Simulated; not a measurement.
# A vibration from a frozen displacement in ZrSi

Level of theory: DFT PBEsol, scalar-relativistic, plane waves, PAW. Settings: plane waves to 420 eV, k-mesh 14×14×12 (Γ-centred), Gaussian smearing 0.15 eV. No spin polarisation. Energies are free energies at this smearing, counted from the undisturbed cell; pressure is positive in compression.

Reference structure (relaxed at this level; it needn't be the usual structure):

```
Zr Si
1.0
     1.86515   -4.94054    0.00000
     1.86515    4.94054    0.00000
     0.00000    0.00000    3.74170
Zr Si
2 2
Direct
  0.35475 0.64525 0.75000
  0.64525 0.35475 0.25000
  0.07858 0.92142 0.75000
  0.92142 0.07858 0.25000
```

Atom 1 (Zr) is moved by x along the Cartesian unit vector (1.000, 0.000, 0.000); the cell and all other atoms stay fixed. The cell's volume is 68.96 Å³; the moved atoms weigh 91.224 u together and the others 147.394 u.

```
  x (Å)  ΔE (meV/cell) total force on the moved atoms along the move (eV/Å) pressure (GPa)
-0.1000          60.54                                                1.2130          0.3616
-0.0600          21.77                                                0.7261          0.1386
 0.0000           0.00                                                0.0000          0.0134
 0.0800          38.72                                               -0.9691          0.2361
```

**Question.** What frequency belongs to this motion?

**Answer.** The force constant is k = −dF/dx = 12.107 eV/Å², from the parabola through x = -0.0600, 0 and 0.0800. In every cell the moved atoms swing against the rest, so the mass is μ = m₁m₂/(m₁ + m₂) = 56.349 u, and ν̃ = 521.5 cm⁻¹ × √(|k|/μ) = 242 cm⁻¹. The pattern needn't be a normal mode: ν̃² is then a weighted mean of the squared nonzero frequencies at the zone centre of this cell, so it lies between the lowest and the highest of them.

**Question.** How far does the harmonic law reach?

**Answer.** At x = -0.100 Å, kx²/2 = 60.53 meV against the computed 60.54 meV (+0.0 %): the well is still close to harmonic there.

In a metal these slopes depend on the k mesh and the smearing.

Cost: 4 runs of about 5 core-minutes in all, on Arm Neoverse V1 (shared hosts).

The restoring force is strong and nearly linear on both sides, so the Zr atom sits in a single well along this direction. The displacement is normal to a mirror plane through the atom, so cubic and other odd terms in the energy vanish by symmetry. The close harmonic fit therefore says that the quartic term is small, not that the lattice lacks anharmonicity in general. The silicon zigzag chains run in planes perpendicular to the motion and stay rigid; the stiffness probably comes largely from Zr–Si contacts oblique to the displacement, with Zr 4d–Si 3p bonding, which are shortened on one side and stretched on the other.

The pressure rises for either sign of x, roughly as its square. This implies that the force constant grows on compression, the usual positive Grüneisen behaviour, and that such vibrations favour thermal expansion. Because only one of two equivalent Zr atoms moves, the displacement mixes inversion-even and inversion-odd motions, so 242 cm⁻¹ can't be assigned to a Raman or an infrared band.
